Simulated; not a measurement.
# CsH at 14 GPa: from Born charge to LO–TO splitting and polaron coupling

The calculation used DFT PBEsol, scalar-relativistic, plane waves, PAW. Plane waves to 420 eV; Γ-centred k mesh 8×8×8; fixed occupations. No spin polarisation. Phonons by linear response, acoustic sum rule imposed.

The cell, relaxed at 14 GPa:
```
Cs H
1.0
     3.28148    0.00000    0.00000
     0.00000    3.28148    0.00000
     0.00000    0.00000    3.28148
Cs H
1 1
Cartesian
  0.0000 0.0000 0.0000
  1.6407 1.6407 1.6407
```

Spin–orbit coupling is left out, which matters for heavy elements. Other phases may be more stable at this pressure. The run warned that the force constants aren't converged on this k mesh, so the frequencies and all that is formed from them are rough.

Linear response gives ν_TO = 707.8 cm⁻¹, Born charges ±1.188 e (positive on Cs) and ε∞ = 5.248. The primitive cell holds 35.335 Å³, and the masses are 132.905 and 1.008 amu.

**Question.** Find ν_LO and the static dielectric constant.

**Answer.** The long-wave field adds a restoring force: ω_LO² − ω_TO² = Z*²e²/(ε_vac ε∞ μV). In these units ν_LO² − ν_TO² = 4.92064×10⁷ Z*²/(μ V ε∞) cm⁻², with μ = m₁m₂/(m₁ + m₂) = 1.000 amu: 374477 cm⁻². So ν_LO = √(707.8² + 374477) = 935.7 cm⁻¹, and the run gives 935.7. Lyddane–Sachs–Teller then gives ε0 = ε∞ (ν_LO/ν_TO)² = 9.17, against 9.17 in the run (it forms both from the same three quantities, so the match checks the arithmetic only). Between ν_TO and ν_LO the dielectric function is negative and an undamped crystal reflects fully: a reststrahlen band from 10.7 to 14.1 μm.

**Question.** What do the Clausius–Mossotti polarisability and the Szigeti charge come to?

**Answer.** With the Lorentz local field, α = (3V/4π)(ε∞ − 1)/(ε∞ + 2) = 4.94 Å³ for the pair, and e_S = 3Z*/(ε∞ + 2) = 0.49 e. The Born charge includes the electrons' response to the dipole's own local field, and e_S takes that enhancement out. The Lorentz field assumes point-like polarisable ions, a poor picture once ε∞ is this large, since the electron clouds then overlap or are shared, so both numbers are formal here.

**Question.** How strongly does a slow electron couple to the LO mode?

**Answer.** For one isotropic parabolic band, Fröhlich's constant is α_F = (1/ε∞ − 1/ε0) √(m* Ry/ħω_LO), with Ry = 13.606 eV, ħω_LO = 116.0 meV and m* in free-electron masses: α_F = 0.0815 × 10.83 × √m* = 0.88 √m*. The band mass isn't part of this run; for m* = 0.1, 0.3 and 1 it gives 0.28, 0.48, 0.88. In weak coupling the polaron lies α_F ħω_LO below the band edge (56 meV at m* = 0.3) with a mass m*(1 + α_F/6); past α_F of about 5 or 6 that expansion fails. A semilocal functional's ε∞ tends to be too large, which taken alone lowers α_F.

This CsCl-type form isn't the usual stable structure of the compound at low pressure.

The PBEsol phonon run behind this took 17 s of wall time on one thread (processor not recorded). The program was a development build.
